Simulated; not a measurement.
# TiO (P-6m2): notebook

The runs below take TiO through density of states, optical spectrum, with HSE03+D4, PBEsol+D3(BJ)+U.

All numbers are computed with an electronic-structure code; they aren't measurements. Logs are shortened: lines on timing, memory, paths and dates and some standing lists are left out, and cuts for length are marked.

## Step 1: The structure

The structure is hexagonal, space group P-6m2 (No. 187). Conventional cell: a = 3.031 Å, b = 3.031 Å, c = 3.238 Å, α = 90.00°, β = 90.00°, γ = 120.00°. Ti (site symmetry -6m2) has 6 O at 2.38 Å as nearest neighbours. O (site symmetry -6m2) has 6 Ti at 2.38 Å as nearest neighbours.

## Step 2: Density of states, HSE03+D4 (volume scaled by 1.15)

File input.yaml:

```yaml
crystal:
  lattice:
    - [3.1755470357, 0.0, 0.0]
    - [-1.5877735178, 2.7501044038, 0.0]
    - [0.0, 0.0, 3.3921044663]
  atoms:
    - { symbol: Ti, position: [0.6666666667, 0.3333333333, 0.0] }
    - { symbol: O, position: [0.0, 0.0, 0.5] }
hamiltonian:
  xc: { exchange: pbe, correlation: pbe, exx: { coeff: 0.25, omega: 0.3 } }
  pseudopotentials: { kind: paw }
  dispersion: d4
kpoints:
  mp_grid: { grid: [5, 5, 4] }
scf:
  occupations: { method: cold, width: 0.01 }
  n_extra_bands: 6
output:
  forces: true
  stress: true
  eigenvalues: true
  dos: { projected: false, de: 0.05 }
```

Potentials or basis: built-in PAW.

Launch:

```
> dft run input.yaml --threads 1 --pin off --max-ram 2560MiB --backend cpu --events-out ev --progress --plain --runs-dir out
```

The program printed:

```text
Warning: the engine holds no damping parameters fitted to this dispersion correction and functional, so the run takes those fitted to hse06 (hamiltonian.dispersion, under Limitations)
Warning: output.stress: scf.convergence.dr2_threshold = 1e-7 eV (the SCF's general default) is looser than the 2e-10 eV advised for a printed stress (1e-10 eV for each atom of the cell: 2). What an SCF threshold leaves in a stress goes as its square root, and in the free energy as the threshold itself, and one threshold admits the most on a small cell: of the crystals measured, under no hybrid functional and no lock of the moments, on runs that ended without the residual-converged pass, on stresses that held no estimate of that error, the worst erred by over 100 MPa in a component at 1e-7 eV an atom and by under 5 at 1e-10. Set scf.convergence.dr2_threshold to 2e-10 eV or tighter. The threshold is an SCF's pass mark: one that does not reach it within its budget of iterations ends unconverged, or closes short of it on a stop that the run arms, and scf.convergence.dr2_threshold's page says what that costs each kind of run
Warning: output.stress: scf.exx.energy_threshold = 1e-6 eV is looser than the 2e-8 eV advised for a stress under a hybrid functional (1e-8 eV for each atom of the cell: 2). Every SCF of the exchange loop can meet its threshold on dr2 while the loop round them stops early: no threshold on dr2 bounds what that leaves in the stress. Set scf.exx.energy_threshold to 2e-8 eV or tighter. The threshold is the loop's pass mark: a loop that does not reach it within its budget of cycles ends unconverged, and scf.exx.energy_threshold's page has the law
Warning: RAYON_NUM_THREADS=1 ignored (pool sized by the plan → 1); use --threads N
scf.n_extra_bands = 6 over 9 filled bands (N_el = 18.0): the run solves 15 bands
Engine: dft, aarch64-unknown-linux-gnu
Pseudopotentials: kind: paw
Pseudopotential: Ti, paw, valence charge 12, recommended cutoff 420 eV (normal), Ti.paw
Pseudopotential: O, paw, valence charge 6, recommended cutoff 420 eV (normal), O.paw
Functional definition: unnamed
  parameter a_1 = 0.25
  parameter omega_1 = 0.3/angstrom
  exchange = pbe_x + (-a_1)*pbe_x_sr(omega_1) + a_1*exact_x_sr(omega_1)
  correlation = pbe_c
Crystal: 2 atoms, lattice volume = 29.624 Å³
Basis set: ecut = 420 eV, 575 PW (Γ), exchange–correlation on 48×48×48 points (8 copies of the dense FFT grid, shifted against one another)
Bands: 15, of which v1, the nominal top of the filled ones, is band 9 counted from 1 (8 counted from 0)
Symmetry: 12 space group operations
Space group: P-6m2 (ITA 187), of the structure as read, at distance tolerance 3.1e-5 Å
k-points: 15 of 100 (time reversal used)
Non-local potential: Ti, projectors of the file, l = 0: 3, l = 1: 2, l = 2: 3, l = 3: 1
Non-local potential: O, projectors of the file, l = 0: 2, l = 1: 2, l = 2: 1
PAW form: soft (Blöchl's): semilocal exchange-correlation on the pseudo side does not see the compensation charge
PAW frozen core: Ti, regenerated for the run's functional, and the local potential with it (the file was generated under x = pbe(κ = 0.804, μ = 0.2195149727645171), c = pbe(β = 0.06672455060314922))
PAW frozen core: O, regenerated for the run's functional, and the local potential with it (the file was generated under x = pbe(κ = 0.804, μ = 0.2195149727645171), c = pbe(β = 0.06672455060314922))
PAW one-centre angular grid: Ti, 590 points (default); XC on 64 Gauss nodes
PAW one-centre angular grid: O, 110 points (default); XC on 96 Gauss nodes
Initial density: superposition of atomic densities (neutral atoms: chi_scale 0, normalization atom), corrected by the library's trained network
Initial wavefunctions: pseudopotential atomic-orbital guess
Functional: x = pbe(κ = 0.804, μ = 0.2195149727645171), c = pbe(β = 0.06672455060314922), warm-up for x = pbe(κ = 0.804, μ = 0.2195149727645171) + 0.25 (exact − pbe) at short range (hse, ω = 0.3 Å⁻¹), c = pbe(β = 0.06672455060314922)
SCF iter   1: F=—  HF=-3067.996994 eV  |F-HF|=—  |Δ(HF+E_count)|=         —  Δρ=7.80e-3  dr2=1.56e-2  ethr=1.77e-3  ⟨swp⟩=6.1  Hψ=869  notcnv=0
preconditioner: auto → none  [insulator: Δε(μ)=0.054 eV  Ē_g=9.410 eV  σ=0.010 eV  W_gap=1.00  n_scr=8 (ndim 8)  ℏωp=21.6 eV  f_vac=0.000  D(μ)=-0.00/eV (n_scr^D=0)]
SCF iter   2: F=—  HF=-3067.996179 eV  |F-HF|=—  |Δ(HF+E_count)|=   1.07e-3  S|Δr|=   5.53e-4  Δρ=3.04e-3  dr2=2.11e-3  ethr=8.67e-5  ⟨swp⟩=3.1  Hψ=478  notcnv=0
iter 3 solved again at ethr=5.67e-7 eV; its pass at ethr=1.17e-5 eV (dr2=1.02e-4 eV) is discarded
SCF iter   3: F=—  HF=-3067.996650 eV  |F-HF|=—  |Δ(HF+E_count)|=   4.72e-4  S|Δr|=   4.87e-7  Δρ=6.83e-4  dr2=1.01e-4  ethr=5.67e-7  ⟨swp⟩=2.1  Hψ=917  notcnv=0  defer=1
SCF iter   4: F=—  HF=-3067.996696 eV  |F-HF|=—  |Δ(HF+E_count)|=   4.53e-5  S|Δr|=   1.21e-8  Δρ=8.26e-5  dr2=1.49e-6  ethr=5.59e-7  ⟨swp⟩=2.6  Hψ=378  notcnv=0  defer=1
SCF iter   5: F=-3067.996697 eV  HF=-3067.996697 eV  |F-HF|=2.69e-8  |Δ(HF+E_count)|=   8.73e-7  S|Δr|=   3.20e-8  Δρ=1.85e-5  dr2=5.44e-8  ethr=8.29e-9  ⟨swp⟩=3.7  Hψ=479  notcnv=0
SCF 1 converged in 5 iterations: F = -3067.996697 eV  dr2 = 5.44e-8
Initial density: handed on by an earlier stage of this run
Initial wavefunctions: those handed on with the density
Functional: x = pbe(κ = 0.804, μ = 0.2195149727645171) + 0.25 (exact − pbe) at short range (hse, ω = 0.3 Å⁻¹), c = pbe(β = 0.06672455060314922)
Exchange kernel: α = 0.2500, screened, ω = 0.3000 Å⁻¹, Wigner–Seitz truncation, v(0) = 502.1808 eV·Å³, q-mesh 5×5×4, nearest image of the exchange supercell L = 13.57 Å, pair-density grid 15×15×18, without the augmentation charges, whose exchange is taken in its separable form by FFT convolution over the k-point mesh (sized by the pseudopotential files, 20×20×24 at the most), smooth part of the exact exchange by density-matrix convolution
Frozen-core exchange: fock
iter 1 solved again at ethr=2.34e-3 eV; its pass at ethr=1.00e-1 eV (dr2=4.22e-1 eV) is discarded
SCF iter   1: F=—  HF=-3066.958908 eV  |F-HF|=—  |Δ(HF+E_count)|=         —  Δρ=3.30e-2  dr2=4.97e-1  ethr=2.34e-3  ⟨swp⟩=3.5  Hψ=980  notcnv=0
preconditioner: auto → none  [insulator: Δε(μ)=0.425 eV  Ē_g=11.411 eV  σ=0.010 eV  W_gap=1.00  n_scr=8 (ndim 8)  ℏωp=21.6 eV  f_vac=0.000  D(μ)=0.00/eV (n_scr^D=0)]
SCF iter   2: F=—  HF=-3066.972829 eV  |F-HF|=—  |Δ(HF+E_count)|=   1.39e-2  S|Δr|=    0.00e0  Δρ=4.76e-2  dr2=7.34e-1  ethr=2.34e-3  ⟨swp⟩=4.0  Hψ=694  notcnv=0
SCF iter   3: F=—  HF=-3066.841166 eV  |F-HF|=—  |Δ(HF+E_count)|=   1.32e-1  S|Δr|=    0.00e0  Δρ=6.22e-3  dr2=7.21e-3  ethr=2.34e-3  ⟨swp⟩=2.9  Hψ=492  notcnv=0
SCF iter   4: F=—  HF=-3066.854929 eV  |F-HF|=—  |Δ(HF+E_count)|=   1.38e-2  S|Δr|=    0.00e0  Δρ=3.31e-3  dr2=2.33e-3  ethr=2.70e-5  ⟨swp⟩=4.1  Hψ=643  notcnv=0
SCF iter   5: F=—  HF=-3066.854166 eV  |F-HF|=—  |Δ(HF+E_count)|=   7.63e-4  S|Δr|=    0.00e0  Δρ=1.44e-3  dr2=3.67e-4  ethr=1.14e-5  ⟨swp⟩=3.0  Hψ=532  notcnv=0
SCF iter   6: F=—  HF=-3066.854684 eV  |F-HF|=—  |Δ(HF+E_count)|=   5.18e-4  S|Δr|=    0.00e0  Δρ=1.07e-3  dr2=3.18e-4  ethr=1.11e-6  ⟨swp⟩=3.2  Hψ=599  notcnv=0
SCF iter   7: F=—  HF=-3066.854671 eV  |F-HF|=—  |Δ(HF+E_count)|=   1.28e-5  S|Δr|=    0.00e0  Δρ=6.88e-4  dr2=1.13e-4  ethr=1.11e-6  ⟨swp⟩=2.1  Hψ=364  notcnv=0  defer=2
SCF iter   8: F=-3066.854644 eV  HF=-3066.854654 eV  |F-HF|=9.95e-6  |Δ(HF+E_count)|=   1.65e-5  S|Δr|=    0.00e0  Δρ=1.76e-4  dr2=1.26e-5  ethr=6.09e-7  ⟨swp⟩=3.2  Hψ=450  notcnv=0  defer=1
SCF 2 stopped early in 8 iterations: F = -3066.854644 eV  dr2 = 1.26e-5
hybrid outer 1: dexx = +1.607e-2 eV, tail = 6.65e-5 eV
Exchange kernel: α = 0.2500, screened, ω = 0.3000 Å⁻¹, Wigner–Seitz truncation, v(0) = 502.1808 eV·Å³, q-mesh 5×5×4, nearest image of the exchange supercell L = 13.57 Å, pair-density grid 15×15×18, without the augmentation charges, whose exchange is taken in its separable form by FFT convolution over the k-point mesh (sized by the pseudopotential files, 20×20×24 at the most), smooth part of the exact exchange by density-matrix convolution
Frozen-core exchange: fock
SCF iter   1: F=—  HF=-3066.854098 eV  |F-HF|=—  |Δ(HF+E_count)|=         —  Δρ=2.19e-4  dr2=1.49e-5  ethr=1.85e-6  ⟨swp⟩=3.1  Hψ=490  notcnv=0
preconditioner: auto → none  [insulator: Δε(μ)=0.408 eV  Ē_g=10.909 eV  σ=0.010 eV  W_gap=1.00  n_scr=8 (ndim 8)  ℏωp=21.6 eV  f_vac=0.000  D(μ)=-0.00/eV (n_scr^D=0)]
SCF iter   2: F=—  HF=-3066.854099 eV  |F-HF|=—  |Δ(HF+E_count)|=   1.36e-6  S|Δr|=    0.00e0  Δρ=2.54e-4  dr2=1.91e-5  ethr=8.18e-8  ⟨swp⟩=3.0  Hψ=439  notcnv=0
SCF iter   3: F=—  HF=-3066.854096 eV  |F-HF|=—  |Δ(HF+E_count)|=   3.03e-6  S|Δr|=    0.00e0  Δρ=4.72e-5  dr2=4.07e-7  ethr=8.18e-8  ⟨swp⟩=2.1  Hψ=361  notcnv=0
SCF iter   4: F=—  HF=-3066.854096 eV  |F-HF|=—  |Δ(HF+E_count)|=   1.10e-7  S|Δr|=    0.00e0  Δρ=2.80e-5  dr2=2.37e-7  ethr=2.13e-9  ⟨swp⟩=3.5  Hψ=465  notcnv=0
SCF iter   5: F=-3066.854096 eV  HF=-3066.854096 eV  |F-HF|=8.52e-9  |Δ(HF+E_count)|=   5.69e-8  S|Δr|=    0.00e0  Δρ=6.17e-6  dr2=9.20e-9  ethr=1.25e-9  ⟨swp⟩=2.2  Hψ=371  notcnv=0
SCF 3 converged in 5 iterations: F = -3066.854096 eV  dr2 = 9.20e-9
  Residual-converged pass: ⟨swp⟩=3.4  Hψ=494  notcnv=0  max |occ|·‖R‖ = 2.4e-6 eV (tolerance 2.4e-6 eV)  dr2=9.16e-9  dr2_onsite=2.02e-9  max |Δocc| = 3.1e-186
hybrid outer 2: dexx = +1.215e-6 eV, tail = 3.44e-8 eV, Δε = 5.92e-3 eV (about 1.74e-4 eV left of the loop's levels)
hybrid SCF converged: 2 outer / 13 inner (+5 warm-up), last move |dexx| = 1.22e-6 eV, tail = 3.44e-8 eV
Stability not checked: this state was not tested for a lower state beside it, because the functional holds exact exchange (a hybrid, or Hartree-Fock), whose exchange loop this test does not read (fock_operator; see scf.lower_state_search)
Free energy (F): -3066.854096 eV
Frozen-core exchange: fock
Harris-Foulkes:  -3066.854096 eV  (|F-HF|=8.52e-9)
Internal energy: -3066.854096 eV  (E = F + TS)
E sigma→0 (E₀):  -3066.854096 eV
Fermi energy:    9.731264 eV
Step filling:    the computed levels leave a gap of 0.4073 eV = 40.7 smearing widths at the electron count; against every level under it full and every level over it empty, smearing changes F+E_penalty+E_count by +1.60e-185 meV and its σ→0 estimate by -6.60e-182 meV
--- Per-component energies (eV) ---
  E_band       = -251.026977
  E_kinetic    = 435.135276
  E_local      = -1198.028102  (includes V_loc(G=0)·N_el)
  E_nonlocal   = 52.189124
  E_hartree    = 453.609733
  E_xc         = -137.440081
  E_vxc        = -171.055530  (∫ρ·V_xc dr)
  E_exx        = -54.341122  (= α·E_x^exact, valence–valence)
  E_paw        = -1177.961826  (= ΣΔE_a)
  E_vpaw       = -167.805536  (= ΣTr[D̂ρ^β])
  E_aug_tail   = 0.002482  (compensation charges beyond the density's cutoff)
  E_ewald      = -1439.520232
  E_disp       = -0.301430  (pairwise vdW)
  E_core_change = -0.197943  (= ΣΔE_core)
  E_smearing   = 0.000000  (= −TS)
  E_closure    = 0.000025  (closes the sum)
  Σ components = -3066.854096   (vs F -3066.854096, Δ=0.00e0)
--- Forces (eV/Å), atoms counted from 1 ---
  atom   1  Ti    -0.00000000     0.00000000    -0.00000000
  atom   2  O      0.00000000    -0.00000000     0.00000000
  max |Σ_I F_I| component: 9.25e-18 eV/Å
--- Stress (GPa, compression-positive) ---
      -39.675890       0.000000      -0.000000
        0.000000     -39.675890      -0.000000
       -0.000000      -0.000000     -57.624760
  P = ⅓ Tr σ = -45.6588 GPa (-456.588 kbar)
--- Band table (eV; the first three rows and the last of 15) ---
  k-point 0: bands = ["-53.2618", "-27.8592", "-27.6781", "-27.6781", "-11.2901", "5.1115", "5.7283", "5.7283", "7.0444", "10.2359", "10.8011", "10.8011", "11.7591", "11.7591", "22.0494"]
  k-point 1: bands = ["-53.2587", "-27.9062", "-27.6751", "-27.6751", "-11.1115", "3.2811", "5.8506", "5.8506", "8.6294", "10.2988", "10.2988", "11.6649", "11.8849", "11.8849", "19.1024"]
  k-point 2: bands = ["-53.2557", "-27.9529", "-27.6721", "-27.6721", "-10.9248", "2.2104", "5.9767", "5.9767", "9.5208", "9.9675", "9.9675", "11.8227", "11.8227", "14.8323", "15.1192"]
  k-point 14: bands = ["-53.2233", "-27.9057", "-27.8812", "-27.7755", "-10.6295", "3.6688", "3.7389", "4.7923", "9.0140", "11.2549", "11.2763", "11.8806", "12.5303", "15.9439", "18.4075"]
```

Wall time 14 s (1 thread of Arm Neoverse V2, shared host); peak memory 0.6 GiB.

What came out:

```
Free energy            : -3066.8541 eV
Pressure               : -45.7 GPa
Band gap on the k mesh : 0.41 eV, indirect (least direct gap 0.45 eV)
```

States per cell in windows of 0.5 eV (zero at the valence-band top; states under -8 eV left out):
```tsv
from (eV)	total
-8.0	0.00
-7.5	0.00
-7.0	0.07
-6.5	0.74
-6.0	1.18
-5.5	0.97
-5.0	1.17
-4.5	1.17
-4.0	0.70
-3.5	0.00
-3.0	0.00
-2.5	0.00
-2.0	0.05
-1.5	0.31
-1.0	1.51
-0.5	0.13
0.0	0.00
0.5	0.75
1.0	1.46
1.5	2.28
2.0	1.82
2.5	1.74
3.0	0.16
3.5	0.15
4.0	0.21
4.5	0.26
5.0	0.34
5.5	0.44
6.0	0.31
6.5	0.09
7.0	0.02
7.5	0.03
```

Caveat: the k mesh is coarse (spacing up to 0.46 Å⁻¹), so the values aren't converged, least of all with exact exchange; odd divisions of the mesh miss points on the zone boundary, where band edges often lie, so the gap on the mesh can be too wide; the pressure holds a Pulay correction of +0.3 GPa for the finite cutoff; the PAW data sets come from PBE, with cores solved anew for the run's functional, which leaves a small shift of forces and pressure; the dispersion damping was fitted for another functional or another form of the correction; the thresholds are loose for stress.

[end of part 1 of 2]
